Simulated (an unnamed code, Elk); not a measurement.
# MgSe: levels with and without spin–orbit coupling

```
Mg Se
1.0
     4.22147    0.00000    0.00000
    -2.11073    3.65590    0.00000
     0.00000    0.00000    6.81672
Mg Se
2 2
Cartesian
  2.1107 1.2186 3.3969
  0.0000 2.4373 6.8052
  2.1107 1.2186 5.9761
  0.0000 2.4373 2.5678
```

Atom numbers follow the list: Mg1, Mg2, Se3, Se4.

Structure from Materials Project entry mp-1018040 (possibly hypothetical), not relaxed further.

Methods: DFT, PBE, all-electron APW+lo, Dirac cores, scalar-relativistic bands (Elk 11.2.3 with local patches); DFT, PBE, all-electron APW+lo, Dirac cores, scalar-relativistic bands with second-variational spin-orbit coupling (Elk 11.2.3 with local patches).

Sampling and basis: a Γ-centred 8×8×4 k mesh, Fermi–Dirac smearing of 0.0272 eV, R·Kmax = 8 on the mean sphere radius, lmax = 10, no spin polarisation; local orbitals for empty d or f shells were added to the species files; the unnamed code's LAPW agrees with Elk's plain run of this crystal within 0.15 eV in the gap (where the two part, Elk's levels and gaps are left out).

Levels between -8 and 5 eV, each run counted from its own valence-band top. Scalar levels are listed once for both spins; with the coupling every spinor state is counted. Levels near the edges of the range can cross them.

**Question.** At Γ (0.000, 0.000, 0.000) the scalar-relativistic levels are -3.24, -0.50 (×2), -0.06 (×2), 0.00, 2.67, 3.93. What are they with spin–orbit coupling?

**Answer.** -3.36 (×2), -0.72 (×2), -0.49 (×2), -0.40 (×2), -0.04 (×2), 0.00 (×2), 2.56 (×2), 3.83 (×2).

**Question.** At M (0.500, 0.000, 0.000) the scalar-relativistic levels are -3.03, -2.52, -1.91, -1.20, -0.95, -0.43, 4.19, 4.69. What are they with spin–orbit coupling?

**Answer.** -3.14 (×2), -2.64 (×2), -2.02 (×2), -1.30 (×2), -1.07 (×2), -0.52 (×2), 4.08 (×2), 4.58 (×2).

**Question.** At H (0.333, 0.333, 0.500) the scalar-relativistic levels are -2.85 (×2), -1.95 (×2), -0.56 (×2). What are they with spin–orbit coupling?

**Answer.** -3.01 (×2), -2.91 (×2), -2.15 (×2), -1.98 (×2), -0.69 (×2), -0.62 (×2), 4.93 (×2), 4.93 (×2).

**Question.** Without the coupling the gap is 2.67 eV, direct at Γ. And with it?

**Answer.** 2.56 eV, direct at Γ.

Wall time of the runs with 4 atoms in the input: unnamed code, 73 s on one thread of Arm Neoverse V1. The hosts were shared, and the unnamed code was a development build.
